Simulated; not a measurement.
## Bands of Ca

```
Ca
1.0
     0.00000    2.78841    2.78841
     2.78841    0.00000    2.78841
     2.78841    2.78841    0.00000
Ca
1
Direct
  0.00000 0.00000 0.00000
```

Structure from Materials Project entry mp-45 (possibly hypothetical), not relaxed further.

Method: DFT, r2SCAN, all-electron LAPW, scalar-relativistic.

The runs use a Γ-centred 13×13×13 k mesh, Fermi–Dirac smearing of 0.05 eV, basis error target 0.5 meV/atom, no spin polarisation.

Points in fractions of the reciprocal vectors of this cell: Γ (0, 0, 0), X (0.5, 0, 0.5), U (0.625, 0.25, 0.625), K (0.375, 0.375, 0.75), L (0.5, 0.5, 0.5), W (0.5, 0.25, 0.75). The path joins them by straight lines in the order Γ–X–U–K–Γ–L–W–X; legs that retrace an earlier one aren't tabulated. Energies are in eV from the Fermi level.

Q: List the levels at L between -8 and 2.5 eV.

A: -0.94, -0.31.

Q: List the levels at X between -8 and 2.5 eV.

A: -0.37, 0.77, 0.88.

Q: List the levels at Γ between -8 and 2.5 eV.

A: -4.24.

Q: What is the band gap?

A: None at this level of theory (metallic, semimetallic, or a small gap that the functional closes).

The run behind this took 4.1 s on one thread of Intel Xeon 6975P-C (Granite Rapids), with a peak memory of 0.31 GiB. Launch command: `dft run input.yaml --threads 1 --pin off --max-ram 2048MiB --backend cpu --events-out ev --progress --plain --runs-dir out`. The host was shared, and the program was a development build.
